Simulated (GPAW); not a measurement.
# Ti (Im-3m) in GPAW: notebook

The runs below take Ti through relaxation of cell and atoms, with revPBE+D3(BJ), revPBE+D4, BLYP+D3(BJ).

Everything below comes from runs of GPAW 26.7.0. Logs are shortened: lines on timing, memory, paths and dates and some standing lists are left out, and cuts for length are marked. The log counts tension as positive stress, the text compression.

## Step 1: Starting point

It takes space group Im-3m (No. 229, cubic). Conventional cell: a = 3.282 Å, b = 3.282 Å, c = 3.282 Å, α = 90.00°, β = 90.00°, γ = 90.00°. Ti (site symmetry m-3m) is surrounded by 8 Ti at 2.84 Å.

This isn't the form of Ti at room conditions, which is hcp.

## Step 2: Relaxation of cell and atoms, revPBE+D3(BJ)

run.py

```python
from ase.calculators.mixing import SumCalculator
from ase.filters import FrechetCellFilter
from ase.io import read, write
from ase.optimize import FIRE
from dftd3.ase import DFTD3
from gpaw import GPAW, PW

atoms = read('Ti.xyz')

calc = GPAW(mode=PW(600),
            xc='revPBE',
            kpts={'size': (11, 11, 11), 'gamma': True},
            occupations={'name': 'fermi-dirac', 'width': 0.05},
            nbands=14,
            convergence={'density': 1e-05, 'forces': 0.0001},
            maxiter=150,
            txt='gpaw.txt')
atoms.calc = SumCalculator([calc, DFTD3(method='revpbe', damping='d3bj')])
opt = FIRE(FrechetCellFilter(atoms), trajectory='relax.traj', logfile='-')
done = opt.run(fmax=0.05, steps=40)
calc.write('gs.gpw')
write('result.traj', atoms)
print('Converged:', done)
print('Cell:', atoms.cell.cellpar().round(4))
print('Volume:', round(atoms.get_volume(), 4))
print(atoms.get_scaled_positions().round(5))
```

Ti.xyz

```xyz
1
Lattice="-1.6410000000 1.6410000000 1.6410000000 1.6410000000 -1.6410000000 1.6410000000 1.6410000000 1.6410000000 -1.6410000000" Properties=species:S:1:pos:R:3 pbc="T T T"
Ti     0.0000000000      0.0000000000      0.0000000000
```

Potentials or basis: the program's PAW data sets (release 1.2.1) made for this functional, pw.

Run with:

```console
$ OMP_NUM_THREADS=1 python run.py
```

gpaw.txt:

```text
__  _  _
 | _ |_)|_||  |
 |__||  | ||/\| - 26.7.0

Input parameters:
  mode=PW(ecut=600.0),
  convergence={'density': 1e-05, 'forces': 0.0001},
  kpts=MonkhorstPack(size=(11, 11, 11), gamma=True),
  maxiter=150,
  nbands=14,
  occupations=Occupations(name='fermi-dirac', width=0.05),
  xc=XC(name='revPBE')

Diagonalizing LCAO Hamiltonian
Converting LCAO to pw mode

       Ti

Atoms  # Å, Bohr magnetons
|   | symbol |        x |        y |        z |    initial magnetic moments |
|---|--------|----------|----------|----------|-----------------------------|
| 0 |     Ti | 0.000000 | 0.000000 | 0.000000 | ( 0.0000,  0.0000,  0.0000) |

Unit cell  # Å
| periodic |         x |         y |         z |  lengths |     angles |
|----------|-----------|-----------|-----------|----------|------------|
|      yes | -1.641000 |  1.641000 |  1.641000 | 2.842295 | 109.471221 |
|      yes |  1.641000 | -1.641000 |  1.641000 | 2.842295 | 109.471221 |
|      yes |  1.641000 |  1.641000 | -1.641000 | 2.842295 | 109.471221 |

Number of symmetries: 48
Symmetry operations  # r_c * U_cc + t_c -> r_c
|    | kind |            matrix            |
|----|------|------------------------------|
|  0 |  σ   |  1, 1, 1,  0, 0,-1,  0,-1, 0 |
|  1 |  C4  |  1, 1, 1,  0, 0,-1, -1, 0, 0 |
|  2 |  C2  |  1, 1, 1,  0,-1, 0,  0, 0,-1 |
|  3 |  S6  |  1, 1, 1,  0,-1, 0, -1, 0, 0 |
|  4 |  S6  |  1, 1, 1, -1, 0, 0,  0, 0,-1 |
|  5 |  C4  |  1, 1, 1, -1, 0, 0,  0,-1, 0 |
|  6 |  E   |  1, 0, 0,  0, 1, 0,  0, 0, 1 |
|  7 |  σ   |  1, 0, 0,  0, 1, 0, -1,-1,-1 |
|  8 |  σ   |  1, 0, 0,  0, 0, 1,  0, 1, 0 |
[... 213 lines left out ...]
Interpolating wave functions to new cell

       Ti

Atoms  # Å, Bohr magnetons
|   | symbol |        x |        y |        z |    initial magnetic moments |
|---|--------|----------|----------|----------|-----------------------------|
| 0 |     Ti | 0.000000 | 0.000000 | 0.000000 | ( 0.0000,  0.0000,  0.0000) |

Unit cell  # Å
| periodic |         x |         y |         z |  lengths |     angles |
|----------|-----------|-----------|-----------|----------|------------|
|      yes | -1.620833 |  1.620833 |  1.620833 | 2.807366 | 109.471221 |
|      yes |  1.620833 | -1.620833 |  1.620833 | 2.807366 | 109.471221 |
|      yes |  1.620833 |  1.620833 | -1.620833 | 2.807366 | 109.471221 |

Number of symmetries: 48
Symmetry operations  # r_c * U_cc + t_c -> r_c
|    | kind |            matrix            |
|----|------|------------------------------|
|  0 |  σ   |  1, 1, 1,  0, 0,-1,  0,-1, 0 |
|  1 |  C4  |  1, 1, 1,  0, 0,-1, -1, 0, 0 |
|  2 |  C2  |  1, 1, 1,  0,-1, 0,  0, 0,-1 |
|  3 |  S6  |  1, 1, 1,  0,-1, 0, -1, 0, 0 |
|  4 |  S6  |  1, 1, 1, -1, 0, 0,  0, 0,-1 |
|  5 |  C4  |  1, 1, 1, -1, 0, 0,  0,-1, 0 |
|  6 |  E   |  1, 0, 0,  0, 1, 0,  0, 0, 1 |
|  7 |  σ   |  1, 0, 0,  0, 1, 0, -1,-1,-1 |
|  8 |  σ   |  1, 0, 0,  0, 0, 1,  0, 1, 0 |
[... 213 lines left out ...]
Interpolating wave functions to new cell

       Ti

Atoms  # Å, Bohr magnetons
|   | symbol |         x |         y |         z |    initial magnetic moments |
|---|--------|-----------|-----------|-----------|-----------------------------|
| 0 |     Ti | -0.000000 | -0.000000 | -0.000000 | ( 0.0000,  0.0000,  0.0000) |

Unit cell  # Å
| periodic |         x |         y |         z |  lengths |     angles |
|----------|-----------|-----------|-----------|----------|------------|
|      yes | -1.587229 |  1.587229 |  1.587229 | 2.749161 | 109.471221 |
|      yes |  1.587229 | -1.587229 |  1.587229 | 2.749161 | 109.471221 |
|      yes |  1.587229 |  1.587229 | -1.587229 | 2.749161 | 109.471221 |

Number of symmetries: 48
Symmetry operations  # r_c * U_cc + t_c -> r_c
|    | kind |            matrix            |
|----|------|------------------------------|
|  0 |  σ   |  1, 1, 1,  0, 0,-1,  0,-1, 0 |
|  1 |  C4  |  1, 1, 1,  0, 0,-1, -1, 0, 0 |
|  2 |  C2  |  1, 1, 1,  0,-1, 0,  0, 0,-1 |
|  3 |  S6  |  1, 1, 1,  0,-1, 0, -1, 0, 0 |
|  4 |  S6  |  1, 1, 1, -1, 0, 0,  0, 0,-1 |
|  5 |  C4  |  1, 1, 1, -1, 0, 0,  0,-1, 0 |
|  6 |  E   |  1, 0, 0,  0, 1, 0,  0, 0, 1 |
|  7 |  σ   |  1, 0, 0,  0, 1, 0, -1,-1,-1 |
|  8 |  σ   |  1, 0, 0,  0, 0, 1,  0, 1, 0 |
[... 926 lines left out ...]
Stress tensor  # eV/Ang^3
|         x |         y |         z |
|-----------|-----------|-----------|
| -0.120995 |  0.000000 | -0.000000 |
|  0.000000 | -0.120995 |  0.000000 |
| -0.000000 |  0.000000 | -0.120995 |

Forces  # eV/Ang
|       x |        y |        z |
|---------|----------|----------|
| 0.00000 | -0.00000 | -0.00000 |  # Ti   0

Interpolating wave functions to new cell

       Ti

Atoms  # Å, Bohr magnetons
|   | symbol |        x |        y |         z |    initial magnetic moments |
|---|--------|----------|----------|-----------|-----------------------------|
| 0 |     Ti | 0.000000 | 0.000000 | -0.000000 | ( 0.0000,  0.0000,  0.0000) |
[... 222 lines left out ...]
Stress tensor  # eV/Ang^3
|         x |         y |         z |
|-----------|-----------|-----------|
| -0.107908 | -0.000000 | -0.000000 |
| -0.000000 | -0.107908 |  0.000000 |
| -0.000000 |  0.000000 | -0.107908 |

Forces  # eV/Ang
|        x |       y |       z |
|----------|---------|---------|
| -0.00000 | 0.00000 | 0.00000 |  # Ti   0

Interpolating wave functions to new cell

       Ti

Atoms  # Å, Bohr magnetons
|   | symbol |        x |        y |         z |    initial magnetic moments |
|---|--------|----------|----------|-----------|-----------------------------|
| 0 |     Ti | 0.000000 | 0.000000 | -0.000000 | ( 0.0000,  0.0000,  0.0000) |
[... 1183 lines left out ...]
Stress tensor  # eV/Ang^3
|         x |         y |         z |
|-----------|-----------|-----------|
| -0.078582 | -0.000000 | -0.000000 |
| -0.000000 | -0.078582 | -0.000000 |
| -0.000000 | -0.000000 | -0.078582 |

Forces  # eV/Ang
|       x |        y |        z |
|---------|----------|----------|
| 0.00000 | -0.00000 | -0.00000 |  # Ti   0

Interpolating wave functions to new cell

       Ti

Atoms  # Å, Bohr magnetons
|   | symbol |        x |        y |         z |    initial magnetic moments |
|---|--------|----------|----------|-----------|-----------------------------|
| 0 |     Ti | 0.000000 | 0.000000 | -0.000000 | ( 0.0000,  0.0000,  0.0000) |
[... 170 lines left out ...]
SCF iterations
|iter     | |      energy | eigst |  dens |force |
|---------|-|-------------|-------|-------|------|
|iter:   1| |   -6.158733 | -4.78 |       |      |
|iter:   2| |   -6.158733 | -7.39 | -3.60 |      |
|iter:   3| |   -6.158738c| -6.53 | -3.65 |      |
|iter:   4| |   -6.158739c| -7.61c| -4.43 |      |
|iter:   5| |   -6.158739c| -8.26c| -4.69 |      |
|iter:   6| |   -6.158739c|-10.01c| -5.77c|      |
|iter:   7| |   -6.158739c|-10.54c| -6.22c|-25.32c|

Converged in 7 steps
Energy contributions relative to reference atoms: (reference = -23227.461611)

Energy contributions:
  Kinetic:           9.158057
  Coulomb:          -7.716618
  Zero:              0.008986
  External:          0.000000
  Xc:               -7.600295
  Entropy:          -0.017740
  Spinorbit:         0.000000
  ----------------------------
  Free energy:      -6.167609
  Extrapolated:     -6.158739
[... 25 lines left out ...]
Stress tensor  # eV/Ang^3
|         x |         y |         z |
|-----------|-----------|-----------|
| -0.078974 | -0.000000 | -0.000000 |
| -0.000000 | -0.078974 |  0.000000 |
| -0.000000 |  0.000000 | -0.078974 |

Forces  # eV/Ang
|       x |       y |        z |
|---------|---------|----------|
| 0.00000 | 0.00000 | -0.00000 |  # Ti   0

# Writing to gs.gpw (mode='')
```

stdout:

```text
Step          Energy          fmax
FIRE:    0       -7.326226        1.236533
FIRE:    1       -7.362051        0.858550
FIRE:    2       -7.389742        0.165959
FIRE:    3       -7.368202        0.655672
FIRE:    4       -7.371719        0.593829
FIRE:    5       -7.377431        0.477000
FIRE:    6       -7.383725        0.317351
FIRE:    7       -7.388288        0.131855
FIRE:    8       -7.390115        0.061791
FIRE:    9       -7.390125        0.060434
FIRE:   10       -7.390082        0.057710
FIRE:   11       -7.390109        0.053780
FIRE:   12       -7.390122        0.048692
Converged: True
Cell: [  2.74     2.74     2.74   109.4712 109.4712 109.4712]
Volume: 15.8346
[[0. 0. 0.]]
```

It took 76 s on 1 thread of Arm Neoverse V1, shared host; peak memory 0.21 GiB.

What came out:

| Quantity | Value |
| --- | --- |
| Free energy | -7.3990 eV |
| Relaxed volume | 15.83 Å³/atom |
| Relaxed cell | a = 2.740 Å, b = 2.740 Å, c = 2.740 Å, α = 109.47°, β = 109.47°, γ = 109.47° |
| Space group after relaxing (to 0.05 Å) | Im-3m (No. 229) |
| Energy gained by relaxing | 63.9 meV/atom |
| Ionic steps | 13 |
| Pressure after relaxing | -0.5 GPa |
| Band gap on the k mesh | none (metal or under the smearing width) |
| Dispersion energy per atom | -1.231 eV |

The path:
```tsv
step	energy change (eV)	largest force (eV/Å)	pressure (GPa)	volume (Å³)
1	0.0000	0.0000	-11.21	17.68
2	-0.0358	0.0000	-8.08	17.03
3	-0.0635	0.0000	-1.66	15.99
4	-0.0420	0.0000	7.03	14.95
5	-0.0455	0.0000	6.33	15.02
6	-0.0512	0.0000	5.04	15.16
7	-0.0575	0.0000	3.31	15.36
8	-0.0621	0.0000	1.35	15.60
9	-0.0639	0.0000	-0.62	15.85
10	-0.0639	0.0000	-0.61	15.85
11	-0.0639	0.0000	-0.58	15.85
12	-0.0639	0.0000	-0.54	15.84
13	-0.0639	0.0000	-0.49	15.83
```

Final structure:
```yaml
crystal:
  lattice:
    - [-1.58191, 1.58191, 1.58191]
    - [1.58191, -1.58191, 1.58191]
    - [1.58191, 1.58191, -1.58191]
  atoms:
    - { symbol: Ti, position: [0.00000, 0.00000, 0.00000] }
```

Caveat: the real-space grid changes only in steps as the cell moves; the volume moved by -10 % from the deposited cell, more than functionals usually miss; pairwise dispersion overbinds metals, which lowers pressure and volume.

## Step 3: Relaxation of cell and atoms, revPBE+D4

run.py

```python
from ase import Atoms
from ase.calculators.mixing import SumCalculator
from ase.filters import FrechetCellFilter
from ase.io import write
from ase.optimize import LBFGS
from dftd4.ase import DFTD4
from gpaw import GPAW, PW

atoms = Atoms(['Ti'],
              cell=[[-1.641, 1.641, 1.641],
                    [1.641, -1.641, 1.641],
                    [1.641, 1.641, -1.641]],
              scaled_positions=[[0.0, 0.0, 0.0]],
              pbc=True)

calc = GPAW(mode=PW(600),
            xc='revPBE',
            kpts={'size': (11, 11, 11), 'gamma': True},
            occupations={'name': 'fermi-dirac', 'width': 0.05},
            nbands=14,
            convergence={'density': 1e-05, 'forces': 0.0001},
            maxiter=150,
            txt='gpaw.txt')
atoms.calc = SumCalculator([calc, DFTD4(method='revpbe')])
opt = LBFGS(FrechetCellFilter(atoms), trajectory='relax.traj', logfile='-')
done = opt.run(fmax=0.05, steps=40)
calc.write('gs.gpw')
write('result.traj', atoms)
print('Converged:', done)
print('Cell:', atoms.cell.cellpar().round(4))
print('Volume:', round(atoms.get_volume(), 4))
print(atoms.get_scaled_positions().round(5))
```

Potentials or basis: the program's PAW data sets (release 1.2.1) made for this functional, pw.

Run with:

```console
$ OMP_NUM_THREADS=1 python run.py
```

Wall time 27 s (1 thread of Arm Neoverse V1, shared host); peak memory 0.16 GiB.

It converged, with:

```
Free energy                            : -6.5459 eV
Relaxed volume                         : 17.07 Å³/atom
Relaxed cell                           : a = 2.809 Å, b = 2.809 Å, c = 2.809 Å, α = 109.47°, β = 109.47°, γ = 109.47°
Space group after relaxing (to 0.05 Å) : Im-3m (No. 229)
Energy gained by relaxing              : 3.8 meV/atom
Ionic steps                            : 3
Pressure after relaxing                : 0.0 GPa
Band gap on the k mesh                 : none (metal or under the smearing width)
Dispersion energy per atom             : -0.312 eV
```

Step by step:
```tsv
step	energy change (eV)	largest force (eV/Å)	pressure (GPa)	volume (Å³)
1	0.0000	0.0000	-3.48	17.68
2	-0.0034	0.0000	-1.88	17.39
3	-0.0038	0.0000	0.04	17.07
```

Final structure:
```yaml
crystal:
  lattice:
    - [-1.62195, 1.62195, 1.62195]
    - [1.62195, -1.62195, 1.62195]
    - [1.62195, 1.62195, -1.62195]
  atoms:
    - { symbol: Ti, position: [0.00000, 0.00000, 0.00000] }
```

Levels at points of the mesh, in eV from the Fermi level:
```tsv
k point	band 4	band 5	band 6	band 7	band 8	band 9
(0.00, 0.00, 0.00)	-32.37	-5.96	1.03	1.03	1.03	2.82
```

Caveat: the real-space grid changes only in steps as the cell moves; pairwise dispersion overbinds metals, which lowers pressure and volume.

## Step 4: Relaxation of cell and atoms, BLYP+D3(BJ)

run.py: that of step 3 with these lines changed.

```diff
@@ -5,4 +5,6 @@
 from ase.optimize import LBFGS
-from dftd4.ase import DFTD4
-from gpaw import GPAW, PW
+from dftd3.ase import DFTD3
+from gpaw import GPAW, PW, setup_paths
+
+setup_paths.insert(0, '.')
 
@@ -16,3 +18,3 @@
 calc = GPAW(mode=PW(600),
-            xc='revPBE',
+            xc='BLYP',
             kpts={'size': (11, 11, 11), 'gamma': True},
@@ -21,5 +23,6 @@
             convergence={'density': 1e-05, 'forces': 0.0001},
+            eigensolver='davidson',
             maxiter=150,
             txt='gpaw.txt')
-atoms.calc = SumCalculator([calc, DFTD4(method='revpbe')])
+atoms.calc = SumCalculator([calc, DFTD3(method='blyp', damping='d3bj')])
 opt = LBFGS(FrechetCellFilter(atoms), trajectory='relax.traj', logfile='-')
```

Potentials or basis: PAW data sets generated in the run's folder for this functional, pw.

Run with:

```console
$ gpaw-setup -f BLYP Ti
$ OMP_NUM_THREADS=1 python run.py
```

gpaw.txt:

```text
__  _  _
 | _ |_)|_||  |
 |__||  | ||/\| - 26.7.0

Input parameters:
  mode=PW(ecut=600.0),
  convergence={'density': 1e-05, 'forces': 0.0001},
  eigensolver=Davidson(niter=2),
  kpts=MonkhorstPack(size=(11, 11, 11), gamma=True),
  maxiter=150,
  nbands=14,
  occupations=Occupations(name='fermi-dirac', width=0.05),
  xc=XC(name='BLYP')

Diagonalizing LCAO Hamiltonian
Converting LCAO to pw mode

       Ti

Atoms  # Å, Bohr magnetons
|   | symbol |        x |        y |        z |    initial magnetic moments |
|---|--------|----------|----------|----------|-----------------------------|
| 0 |     Ti | 0.000000 | 0.000000 | 0.000000 | ( 0.0000,  0.0000,  0.0000) |

Unit cell  # Å
| periodic |         x |         y |         z |  lengths |     angles |
|----------|-----------|-----------|-----------|----------|------------|
|      yes | -1.641000 |  1.641000 |  1.641000 | 2.842295 | 109.471221 |
|      yes |  1.641000 | -1.641000 |  1.641000 | 2.842295 | 109.471221 |
|      yes |  1.641000 |  1.641000 | -1.641000 | 2.842295 | 109.471221 |
[... 163 lines left out ...]
SCF iterations
|iter     | |      energy | eigst |  dens |force |
|---------|-|-------------|-------|-------|------|
|iter:   1| |   -5.591298 | -0.11 |       |      |
|iter:   2| |   -5.566984 | -2.31 | -1.39 |      |
|iter:   3| |   -5.496942 | -1.89 | -1.44 |      |
|iter:   4| |   -5.491776 | -3.32 | -2.00 |      |
|iter:   5| |   -5.494645c| -3.57 | -2.29 |      |
|iter:   6| |   -5.494661c| -5.28 | -3.43 |      |
|iter:   7| |   -5.494665c| -5.94 | -3.74 |      |
|iter:   8| |   -5.494664c| -7.78c| -4.83 |      |
|iter:   9| |   -5.494665c| -9.37c| -5.31c|      |
|iter:  10| |   -5.494665c|-10.43c| -6.01c|-23.85c|
[... 37 lines left out ...]
No gap
No difference between direct/indirect transitions

Stress tensor  # eV/Ang^3
|        x |         y |         z |
|----------|-----------|-----------|
| 0.005609 |  0.000000 |  0.000000 |
| 0.000000 |  0.005609 | -0.000000 |
| 0.000000 | -0.000000 |  0.005609 |

Forces  # eV/Ang
|       x |       y |       z |
|---------|---------|---------|
| 0.00000 | 0.00000 | 0.00000 |  # Ti   0

Interpolating wave functions to new cell

       Ti
[... 228 lines left out ...]
Stress tensor  # eV/Ang^3
|         x |         y |         z |
|-----------|-----------|-----------|
| -0.041415 |  0.000000 |  0.000000 |
|  0.000000 | -0.041415 |  0.000000 |
|  0.000000 |  0.000000 | -0.041415 |

Forces  # eV/Ang
|       x |       y |        z |
|---------|---------|----------|
| 0.00000 | 0.00000 | -0.00000 |  # Ti   0

Interpolating wave functions to new cell

       Ti
[... 228 lines left out ...]
Stress tensor  # eV/Ang^3
|         x |         y |         z |
|-----------|-----------|-----------|
| -0.122446 |  0.000000 | -0.000000 |
|  0.000000 | -0.122446 |  0.000000 |
| -0.000000 |  0.000000 | -0.122446 |

Forces  # eV/Ang
|        x |        y |       z |
|----------|----------|---------|
| -0.00000 | -0.00000 | 0.00000 |  # Ti   0

Interpolating wave functions to new cell

       Ti
[... 227 lines left out ...]
Stress tensor  # eV/Ang^3
|         x |         y |         z |
|-----------|-----------|-----------|
| -0.112458 | -0.000000 | -0.000000 |
| -0.000000 | -0.112458 |  0.000000 |
| -0.000000 |  0.000000 | -0.112458 |

Forces  # eV/Ang
|        x |        y |        z |
|----------|----------|----------|
| -0.00000 | -0.00000 | -0.00000 |  # Ti   0

# Writing to gs.gpw (mode='')
```

stdout:

```text
Step          Energy          fmax
LBFGS:    0       -6.888189        1.563903
LBFGS:    1       -6.965274        0.894895
LBFGS:    2       -6.994158        0.110909
LBFGS:    3       -6.995505        0.005182
Converged: True
Cell: [  2.7066   2.7066   2.7066 109.4712 109.4712 109.4712]
Volume: 15.2628
[[0. 0. 0.]]
```

Run time: 31 s. Hardware: 1 thread of Arm Neoverse V1, shared host; peak memory 0.17 GiB.

Results:

```yaml
Free_energy: -7.0029 eV
Relaxed_volume: 15.26 Å³/atom
Relaxed_cell: a = 2.707 Å, b = 2.707 Å, c = 2.707 Å, α = 109.47°, β = 109.47°, γ = 109.47°
Space_group_after_relaxing_to_0.05_Å: Im-3m (No. 229)
Energy_gained_by_relaxing: 107.3 meV/atom
Ionic_steps: 4
Pressure_after_relaxing: -0.1 GPa
Band_gap_on_the_k_mesh: none (metal or under the smearing width)
Dispersion_energy_per_atom: -1.627 eV
```

Step by step:
| step | energy change (eV) | largest force (eV/Å) | pressure (GPa) | volume (Å³) |
| --- | --- | --- | --- | --- |
| 1 | 0.0000 | 0.0000 | -14.18 | 17.68 |
| 2 | -0.0771 | 0.0000 | -8.67 | 16.53 |
| 3 | -0.1060 | 0.0000 | 1.18 | 15.11 |
| 4 | -0.1073 | 0.0000 | -0.05 | 15.26 |

Final structure:
```
Ti
1.0
    -1.56264    1.56264    1.56264
     1.56264   -1.56264    1.56264
     1.56264    1.56264   -1.56264
Ti
1
Direct
  0.00000 0.00000 0.00000
```

Caveat: the real-space grid changes only in steps as the cell moves; the volume moved by -14 % from the deposited cell, more than functionals usually miss; pairwise dispersion overbinds metals, which lowers pressure and volume.

## Step 5: The runs side by side

| level | potentials or basis | optimizer | eigensolver | gap on the mesh (eV) | pressure (GPa) | relaxed volume (Å³/atom) |
| --- | --- | --- | --- | --- | --- | --- |
| revPBE+D3(BJ) | the program's PAW data sets (release 1.2.1) made for this functional, pw | FIRE | - | none | -0.5 | 15.83 |
| revPBE+D4 | the program's PAW data sets (release 1.2.1) made for this functional, pw | LBFGS | - | none | 0.0 | 17.07 |
| BLYP+D3(BJ) | PAW data sets generated in the run's folder for this functional, pw | LBFGS | davidson | none | -0.1 | 15.26 |

Alike in all rows: task relaxation of cell and atoms; no spin polarisation; cell relaxed; k mesh 11 × 11 × 11; cutoff (eV) 600; smearing fermi-dirac 0.05 eV.

Caveats: the real-space grid changes only in steps as the cell moves; pairwise dispersion overbinds metals, which lowers pressure and volume; the volume moved by -10 % from the deposited cell, more than functionals usually miss (some runs); the volume moved by -14 % from the deposited cell, more than functionals usually miss (some runs).

Absolute energies hang on the potentials; compare differences alone.
